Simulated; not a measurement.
Calculated with an electronic-structure code: LaMnO$_{3}$, settings compared

Input:

```yaml
crystal:
  lattice:
    - [2.762708, 1.595048, 4.449832]
    - [-2.762708, 1.595048, 4.449832]
    - [0.0, -3.190096, 4.449832]
  atoms:
    - { symbol: La, position: [0.25, 0.25, 0.25] }
    - { symbol: La, position: [0.75, 0.75, 0.75] }
    - { symbol: O, position: [0.7052, 0.7948, 0.25] }
    - { symbol: O, position: [0.25, 0.7052, 0.7948] }
    - { symbol: O, position: [0.7948, 0.25, 0.7052] }
    - { symbol: O, position: [0.2948, 0.2052, 0.75] }
    - { symbol: O, position: [0.75, 0.2948, 0.2052] }
    - { symbol: O, position: [0.2052, 0.75, 0.2948] }
    - { symbol: Mn, position: [0.0, 0.0, 0.0] }
    - { symbol: Mn, position: [0.5, 0.5, 0.5] }
  symmetry: { tolerance: 0.0003 }
kpoints:
  mp_grid: { grid: [4, 4, 4], shift: [0, 0, 0] }
magnetization:
  spin_polarized: false
scf:
  occupations: { method: gaussian, width: 0.0837 }
hamiltonian:
  pseudopotentials: { kind: paw }
  xc: pbe
basis:
  ecutwfc: 420
output:
  forces: true
  stress: true
  eigenvalues: true
  write_density: true
  write_potential: true
  elf: true
  volumetric_format: npy
```

Launch command:

```bash
dft run input.yaml --threads 1 --pin off --max-ram 2560MiB --backend cpu --events-out ev --progress --plain --runs-dir out
```

Origin of the cell: a database entry, scaled a little.

Output of this run (shortened):

```
SCF iter   1: F=—  HF=-23711.517059 eV  Δρ=7.17e-3  dr2=4.74e-2
SCF iter   2: F=—  HF=-23711.512887 eV  Δρ=3.22e-3  dr2=9.74e-3
SCF iter   3: F=—  HF=-23711.512343 eV  Δρ=2.08e-3  dr2=2.45e-3
SCF iter   4: F=—  HF=-23711.512027 eV  Δρ=4.77e-4  dr2=2.11e-4
SCF iter   5: F=—  HF=-23711.512013 eV  Δρ=1.21e-4  dr2=1.22e-5
SCF iter   6: F=—  HF=-23711.512001 eV  Δρ=5.30e-5  dr2=3.19e-6
SCF iter   7: F=—  HF=-23711.512000 eV  Δρ=1.38e-5  dr2=2.57e-7
SCF iter   8: F=-23711.512000 eV  HF=-23711.512000 eV  Δρ=4.68e-6  dr2=3.42e-8
SCF 1 converged in 8 iterations: F = -23711.512000 eV  dr2 = 3.42e-8
SCF converged after 8 iterations
Free energy (F): -23711.512000 eV
Harris-Foulkes:  -23711.512000 eV  (|F-HF|=1.72e-8)
Internal energy: -23711.458686 eV  (E = F + TS)
E sigma→0 (E₀):  -23711.485343 eV
Entropy (-TS):   -0.053315 eV (-5.331 meV/atom)
Fermi energy:    14.019383 eV
--- Per-component energies (eV) ---
  E_band       = -390.441861
  E_kinetic    = 2039.549715
  E_local      = -6885.632566  (includes V_loc(G=0)·N_el)
  E_nonlocal   = 960.228326
  E_hartree    = 2788.811260
  E_xc         = -949.782688
  E_vxc        = -1152.812585  (∫ρ·V_xc dr)
  E_paw        = -14376.158745  (= ΣΔE_a)
  E_vpaw       = -929.399926  (= ΣTr[D̂ρ^β])
  E_aug_tail   = 0.014408  (compensation charges beyond the density's cutoff)
  E_ewald      = -7288.488397
  E_smearing   = -0.053315  (= −TS)
  Σ components = -23711.512000   (vs F -23711.512000, Δ=0.00e0)
--- Forces (eV/Å), atoms counted from 1 ---
  atom   1  La     0.000000     0.000000     0.000000
  atom   2  La    -0.000000     0.000000     0.000000
  atom   3  O     -0.220623     0.000000     0.000000
[… 2 lines left out …]
  atom   6  O      0.220623     0.000000     0.000000
  atom   7  O     -0.110312     0.191065     0.000000
  atom   8  O     -0.110312    -0.191065    -0.000000
  atom   9  Mn     0.000000     0.000000     0.000000
  atom  10  Mn    -0.000000     0.000000     0.000000
  max |Σ_I F_I| component: 2.78e-17 eV/Å
--- Stress (GPa, compression-positive) ---
       -7.810725       0.000000       0.000000
        0.000000      -7.810725      -0.000000
       -0.000000       0.000000      -7.213975
  P = ⅓ Tr σ = -7.6118 GPa (-76.118 kbar)
```

The same input was run again with these changes:

1. `scf.convergence.dr2_threshold` default → 1.0e-08
2. `scf.algorithm` default → direct_min
3. `scf.occupations.width` 0.0837 → 0.2; `scf.mixing.preconditioner` default → local_kerker; `scf.lower_state_search` default → light
4. `crystal.lattice` scaled; `scf.max_iter` default → 50

```
 run        end  SCF iterations  P (GPa)  max force component (eV/Å)  moment (μB)  ΔE(σ→0) (meV/atom)
base  converged               8    -7.61                       0.221            –                   0
   1  converged               9    -7.61                       0.221            –                0.00
   2  converged               7    -7.61                       0.221            –                0.00
   3  converged               8    -7.36                       0.211            –               -0.77
   4  converged              19  1743.88                       2.227            –                   –
```

Energies are compared only where functional, datasets, charge and starting cell are the same.

Not properties of the system: run 3 (too coarse or loose: `scf.occupations.width` = 0.2), run 4 (a lattice far too small).

Caveats of the base run: no spin polarisation, so a magnetic state may lie lower; no spin-orbit coupling, though heavy elements are present; the k mesh is coarse if the cell is a metal.

Run 3: wide smearing.

The base run ran for 7.2 s of wall time on 1 CPU thread(s) of a shared host, from the program's own first density.
